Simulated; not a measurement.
## I on a F site in KF

Level of theory: DFT PBE, scalar-relativistic, plane waves, PAW. Run with 420 eV cutoff, 2×2×2 k-mesh, shifted by half a step, Gaussian smearing of 0.01 eV, collinear spin in charge +1, -1 alone.

Host crystal, relaxed:

```cif
data_structure
_symmetry_space_group_name_H-M 'P 1'
_symmetry_Int_Tables_number 1
_cell_length_a 3.8330
_cell_length_b 3.8330
_cell_length_c 3.8330
_cell_angle_alpha 60.000
_cell_angle_beta 60.000
_cell_angle_gamma 60.000
_cell_volume 39.82
loop_
_atom_site_label
_atom_site_type_symbol
_atom_site_fract_x
_atom_site_fract_y
_atom_site_fract_z
_atom_site_occupancy
K1 K 0.00000 0.00000 0.00000 1
F1 F 0.50000 0.50000 0.50000 1
```

Supercell of 40 atoms, rows in host cell vectors: 0 -3 2; 2 1 0; -3 2 1. Atoms relax at the host's cell, keeping the symmetry that the supercell leaves at the site. The cell is small, so energies carry finite-size errors of tenths of an eV. The host's Kohn–Sham gap is 5.96 eV. Atoms are taken from and returned to the elements' standard states. Charged cells are corrected for image charges with the computed static dielectric tensor (mean 6.5) and aligned with the host's potential at far atoms (alignment terms reach 0.48 eV; the program doubts the alignment in some charges, where it is up to 0.48 eV). No band-filling term is added, and the Fermi level counts from the host's valence band top.

Spin-orbit coupling is left out, which matters for the bands and energies of heavy elements. Starting moments were lost in some runs.

Defect: I on a F site set at (0.500, 0.500, 0.500) of the host cell. Before relaxation its nearest neighbours are 6 K at 2.71 Å.

```tsv
charge	E_f at the valence band top (eV)	over the neutral state (eV)	moment (μB)	largest move (Å)	atoms near the site
+1	3.88	-0.47	1.00	0.44	2 K at 3.06 Å, 4 K at 3.15 Å
0	4.35	0.00	0.00	0.40	2 K at 3.04 Å, 4 K at 3.11 Å
-1	11.12	6.77	0.00	0.40	2 K at 3.04 Å, 4 K at 3.11 Å
```

Among the charges computed the stable one is +1 at the valence band top, changing to 0 at 0.47 eV. In charge -1 the extra carrier would gain by moving to a band edge of the host, so it isn't bound in the gap. In charge +1, -1 the cell has partly filled bands: a level of the defect may be part filled, the carrier may sit in the host's bands, or levels may cross between the k points, so transitions that involve it are doubtful.

Timing: 7 of the runs behind this took 3.5 to 50 s of wall time each (median 13 s), on 1 to 4 threads (processor not recorded). Of these: PBE single point, 3.5 s on 4 threads; PBE relaxation (3 runs), 24 to 50 s each on 4 threads. Launch command of the longest: `dft run input.yaml --threads 4 --pin off --max-ram 6144MiB --backend cpu --events-out ev --progress --plain --runs-dir out`. The times give a sense of scale, and aren't a controlled comparison. The program was a development build.
